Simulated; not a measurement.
# NaGdS2 (R-3m): further runs, part 3 of 3

Earlier steps stand in the parts before.

### 7 Single point, LDA, collinear spin, ferromagnetic start, 22.65 Å³/atom (volume scaled by 0.98)

input.yaml

```yaml
crystal:
  lattice:
    - [1.9934304666, 1.1509076165, 6.5815288614]
    - [-1.9934304666, 1.1509076165, 6.5815288614]
    - [0.0, -2.3018152331, 6.5815288614]
  atoms:
    - { symbol: Gd, position: [0.5, 0.5, 0.5], spin: 7.0 }
    - { symbol: S, position: [0.75668, 0.75668, 0.75668] }
    - { symbol: S, position: [0.24332, 0.24332, 0.24332] }
    - { symbol: Na, position: [0.0, 0.0, 0.0] }
hamiltonian:
  xc: lda
  pseudopotentials: { kind: paw }
magnetization:
  spin_polarized: true
kpoints:
  mp_grid: { grid: [8, 8, 8] }
scf:
  occupations: { method: fermi_dirac, width: 0.05 }
output:
  forces: true
  stress: true
  eigenvalues: true
```

The run is started by

```bash
> dft run input.yaml --threads 2 --pin off --max-ram 5632MiB --backend cpu --events-out ev --progress --plain --runs-dir out
```

Wall time 30 s (2 threads of Intel Xeon at 2.50GHz (Skylake/Cascade Lake), shared host); peak memory 0.58 GiB.

Results (log left out):

| Item | Value |
| --- | --- |
| Free energy | -12340.0337 eV |
| Pressure | -2.5 GPa |
| Largest force | 0.168 eV/Å |
| Band gap on the k mesh | 1.61 eV, indirect (least direct gap 1.63 eV) |
| Net moment | 7.00 μB per cell |
| Absolute moment | 7.03 μB per cell |
| Site moments | Gd +6.88; S +0.00; Na -0.00 μB |

Caveat: spin-orbit coupling is left out, which moves the levels of the heavy elements; a cell with one magnetic atom can't hold antiferromagnetic order, which such compounds often take; without U or exact exchange the f levels are misplaced, which can shift volumes; the PAW data sets come from PBE, with cores solved anew for the run's functional, which leaves a small shift of forces and pressure.

### 8 Single point, LDA, collinear spin, ferromagnetic start, 23.11 Å³/atom

Edit input.yaml of step 7 so:

```diff
@@ -2,5 +2,5 @@
   lattice:
-    - [1.9934304666, 1.1509076165, 6.5815288614]
-    - [-1.9934304666, 1.1509076165, 6.5815288614]
-    - [0.0, -2.3018152331, 6.5815288614]
+    - [2.0069, 1.1586842552, 6.626]
+    - [-2.0069, 1.1586842552, 6.626]
+    - [0.0, -2.3173685105, 6.626]
   atoms:
```

The run is started by

```bash
> dft run input.yaml --threads 2 --pin off --max-ram 5632MiB --backend cpu --events-out ev --progress --plain --runs-dir out
```

Wall time 30 s (2 threads of Intel Xeon at 2.50GHz (Skylake/Cascade Lake), shared host); peak memory 0.58 GiB.

Results (log left out):

- Free energy: -12339.9979 eV
- Pressure: -3.7 GPa
- Largest force: 0.281 eV/Å
- Band gap on the k mesh: 1.57 eV, indirect (least direct gap 1.59 eV)
- Net moment: 7.00 μB per cell
- Absolute moment: 7.03 μB per cell
- Site moments: Gd +6.88; S +0.00; Na -0.00 μB

Caveat: spin-orbit coupling is left out, which moves the levels of the heavy elements; a cell with one magnetic atom can't hold antiferromagnetic order, which such compounds often take; without U or exact exchange the f levels are misplaced, which can shift volumes; the PAW data sets come from PBE, with cores solved anew for the run's functional, which leaves a small shift of forces and pressure.

### 9 Single point, LDA, collinear spin, ferromagnetic start, 23.57 Å³/atom (volume scaled by 1.02)

Edit input.yaml of step 8 so:

```diff
@@ -2,5 +2,5 @@
   lattice:
-    - [2.0069, 1.1586842552, 6.626]
-    - [-2.0069, 1.1586842552, 6.626]
-    - [0.0, -2.3173685105, 6.626]
+    - [2.0201911158, 1.1663578845, 6.6698820735]
+    - [-2.0201911158, 1.1663578845, 6.6698820735]
+    - [0.0, -2.3327157691, 6.6698820735]
   atoms:
```

Potentials or basis: built-in PAW.

The run is started by

```bash
> dft run input.yaml --threads 2 --pin off --max-ram 5632MiB --backend cpu --events-out ev --progress --plain --runs-dir out
```

Run time: 31 s. Hardware: 2 threads of Intel Xeon at 2.50GHz (Skylake/Cascade Lake), shared host; peak memory 0.59 GiB.

Results (log left out):

```yaml
Free_energy: -12339.9498 eV
Pressure: -4.7 GPa
Largest_force: 0.386 eV/Å
Band_gap_on_the_k_mesh: 1.53 eV, indirect (least direct gap 1.54 eV)
Net_moment: 7.00 μB per cell
Absolute_moment: 7.03 μB per cell
Site_moments: Gd +6.88; S +0.00; Na -0.00 μB
```

Caveat: spin-orbit coupling is left out, which moves the levels of the heavy elements; a cell with one magnetic atom can't hold antiferromagnetic order, which such compounds often take; without U or exact exchange the f levels are misplaced, which can shift volumes; the PAW data sets come from PBE, with cores solved anew for the run's functional, which leaves a small shift of forces and pressure.

### 10 Single point, LDA, collinear spin, ferromagnetic start, 24.04 Å³/atom (volume scaled by 1.04)

Edit input.yaml of step 9 so:

```diff
@@ -2,5 +2,5 @@
   lattice:
-    - [2.0201911158, 1.1663578845, 6.6698820735]
-    - [-2.0201911158, 1.1663578845, 6.6698820735]
-    - [0.0, -2.3327157691, 6.6698820735]
+    - [2.0333096075, 1.1739318492, 6.7131942097]
+    - [-2.0333096075, 1.1739318492, 6.7131942097]
+    - [0.0, -2.3478636985, 6.7131942097]
   atoms:
@@ -23 +23,5 @@
   eigenvalues: true
+  write_density: true
+  write_potential: true
+  elf: true
+  volumetric_format: npy
```

The run is started by

```bash
> dft run input.yaml --threads 2 --pin off --max-ram 5632MiB --backend cpu --events-out ev --progress --plain --runs-dir out
```

Run time: 39 s. Hardware: 2 threads of Intel Xeon at 2.50GHz (Skylake/Cascade Lake), shared host; peak memory 0.6 GiB.

The run converged. Its results:

```yaml
Free_energy: -12339.8907 eV
Pressure: -5.6 GPa
Largest_force: 0.484 eV/Å
Band_gap_on_the_k_mesh: 1.49 eV, indirect (least direct gap 1.50 eV)
Net_moment: 7.00 μB per cell
Absolute_moment: 7.03 μB per cell
Site_moments: Gd +6.89; S +0.00; Na -0.00 μB
```

Caveat: spin-orbit coupling is left out, which moves the levels of the heavy elements; a cell with one magnetic atom can't hold antiferromagnetic order, which such compounds often take; without U or exact exchange the f levels are misplaced, which can shift volumes; the PAW data sets come from PBE, with cores solved anew for the run's functional, which leaves a small shift of forces and pressure.

### 11 Single point, LDA, collinear spin, ferromagnetic start, 24.50 Å³/atom (volume scaled by 1.06)

Edit input.yaml of step 10 so:

```diff
@@ -2,5 +2,5 @@
   lattice:
-    - [2.0333096075, 1.1739318492, 6.7131942097]
-    - [-2.0333096075, 1.1739318492, 6.7131942097]
-    - [0.0, -2.3478636985, 6.7131942097]
+    - [2.0462609733, 1.1814093237, 6.7559545614]
+    - [-2.0462609733, 1.1814093237, 6.7559545614]
+    - [0.0, -2.3628186476, 6.7559545614]
   atoms:
@@ -23,5 +23 @@
   eigenvalues: true
-  write_density: true
-  write_potential: true
-  elf: true
-  volumetric_format: npy
```

The run is started by

```bash
> dft run input.yaml --threads 2 --pin off --max-ram 5632MiB --backend cpu --events-out ev --progress --plain --runs-dir out
```

Run time: 33 s. Hardware: 2 threads of Intel Xeon at 2.50GHz (Skylake/Cascade Lake), shared host; peak memory 0.6 GiB.

Results (log left out):

| Property | Result |
| --- | --- |
| Free energy | -12339.8217 eV |
| Pressure | -6.4 GPa |
| Largest force | 0.574 eV/Å |
| Band gap on the k mesh | 1.45 eV, indirect (least direct gap 1.46 eV) |
| Net moment | 7.00 μB per cell |
| Absolute moment | 7.03 μB per cell |
| Site moments | Gd +6.89; S +0.00; Na -0.00 μB |

Caveat: spin-orbit coupling is left out, which moves the levels of the heavy elements; a cell with one magnetic atom can't hold antiferromagnetic order, which such compounds often take; without U or exact exchange the f levels are misplaced, which can shift volumes; the PAW data sets come from PBE, with cores solved anew for the run's functional, which leaves a small shift of forces and pressure.

### 12 Equation of state, LDA, collinear spin, ferromagnetic start

Potentials or basis: built-in PAW.

This step only gathers the single runs of the series.

What came out:

| Property | Result |
| --- | --- |
| Equilibrium volume | 21.76 Å³/atom (rough: see the caveat) |
| Bulk modulus at fixed shape and positions | 69 GPa (rough) |

Energy against volume, from the lowest point:
```
volume (Å³/atom)  energy (meV/atom)
          21.725               0.00
          22.187               1.73
          22.650               7.27
          23.112              16.23
          23.574              28.25
          24.036              43.03
          24.498              60.26
```

Caveat: the minimum lies near or beyond the end of the volumes run; the cell was scaled at fixed shape and fractional positions, which overstates the stiffness of a crystal with free parameters, most of all of layers and chains; spin-orbit coupling is left out, which moves the levels of the heavy elements; without U or exact exchange the f levels are misplaced, which can shift volumes. The state reached can hang on the start; a lower one may exist.

### 13 The runs side by side

| task | level | cutoff (eV) | points for each segment of the path | gap on the mesh (eV) | pressure (GPa) | moment (μB) | largest force (eV/Å) |
| --- | --- | --- | --- | --- | --- | --- | --- |
| band structure | LDA | 420 | 14 | 1.57 | -3.7 | 7.00 | 0.28 |
| band structure | PBEsol | 420 | 14 | 1.73 | -1.6 | 7.00 | 0.20 |
| band structure | r2SCAN | 500 | 14 | 2.31 | 0.3 | 7.00 | 0.03 |
| equation of state | LDA | 420 | - | - | - | - | - |

Alike in all rows: potentials or basis built-in PAW; spin collinear, ferromagnetic start; cell as given; k mesh 8 × 8 × 8; smearing fermi-dirac 0.05 eV.

On the cell as given the gap runs from 1.57 eV (LDA) to 2.31 eV (r2SCAN). The pressure there spans -3.7 GPa (LDA) to 0.3 GPa (r2SCAN); a positive pressure means that this level wants a larger cell, a negative one a smaller.

Caveats: spin-orbit coupling is left out, which moves the levels of the heavy elements; without U or exact exchange the f levels are misplaced, which can shift volumes; a cell with one magnetic atom can't hold antiferromagnetic order, which such compounds often take (some runs); the PAW data sets come from PBE, with cores solved anew for the run's functional, which leaves a small shift of forces and pressure (some runs); the magnetic or orbital state may not be the lowest (some runs); the minimum lies near or beyond the end of the volumes run (some runs); the cell was scaled at fixed shape and fractional positions, which overstates the stiffness of a crystal with free parameters, most of all of layers and chains (some runs).

Absolute energies hang on the potentials; compare differences alone.
